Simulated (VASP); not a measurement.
CeSiI: single point with PBE

CeSiI:

```
CELL_PARAMETERS angstrom
4.19767 0.00000 0.00000
-2.09884 3.63529 0.00000
0.00000 0.00000 12.16840
ATOMIC_POSITIONS crystal
Ce 0.00000 0.00000 0.16476
Ce 0.00000 0.00000 0.83524
I 0.66667 0.33333 0.65760
I 0.33333 0.66667 0.34240
Si 0.66667 0.33333 0.00509
Si 0.33333 0.66667 0.99491
```

The cell comes from a database or a generator and needn't be the stable form of this composition.

```json
{
 "Program": "VASP 6.6.1",
 "Task": "single point",
 "Functional": "PBE",
 "Potentials or basis": "VASP PAW PBE potentials, release 64 (Ce, I, Si)",
 "Cutoff": "520 eV",
 "k mesh": "7 × 7 × 3",
 "Occupations": "fermi-dirac, width 0.05 eV",
 "Spin": "collinear spin, ferromagnetic start",
 "Starting moments": "[2.5, 2.5, 0.0, 0.0, 0.0, 0.0] μB"
}
```

```
Pressure                                              : -1.4 GPa
Largest force                                         : 0.374 eV/Å
Band gap on the k mesh                                : none (metal or under the smearing width)
Net moment                                            : 1.77 μB per cell
Site moments                                          : Ce +0.80; I -0.01; Si -0.01 μB
Valence electrons inside the program's atomic spheres : Ce 9.61; I 4.33; Si 1.64
```

Forces in eV/Å, atoms in the order of the input:
```
Ce   0.000  0.000 -0.374
Ce   0.000  0.000  0.374
I    0.000  0.000  0.079
I    0.000  0.000 -0.079
Si   0.000  0.000  0.025
Si   0.000  0.000 -0.025
```

Stress tensor (GPa, compression positive):
```
-1.36  0.00  0.00
 0.00 -1.36  0.00
 0.00  0.00 -1.61
```

Levels at points of the mesh, in eV from the Fermi level:
Spin up:
```csv
k point,band 21,band 22,band 23,band 24,band 25,band 26
"(0.00, 0.00, 0.00)",-1.32,-0.69,-0.58,-0.58,-0.13,0.24
```
Spin down:
| k point | band 20 | band 21 | band 22 | band 23 | band 24 | band 25 |
| --- | --- | --- | --- | --- | --- | --- |
| (0.00, 0.00, 0.00) | -2.39 | -1.25 | -0.51 | -0.32 | -0.32 | 0.29 |

Wall time 29 min on 1 thread of Intel(R) Xeon(R) Platinum 8488C (Sapphire Rapids), with other jobs on the host, peak memory 0.52 GiB.

Caveat: the magnetic or orbital state may not be the lowest; spin-orbit coupling is left out, which moves the levels of the heavy elements; this functional lacks dispersion, which binds the layers, so the pressure and a relaxed spacing across them are unreliable; without U or exact exchange the f levels are misplaced, which can close gaps and shift moments and volumes. The state reached can hang on the start; a lower one may exist.
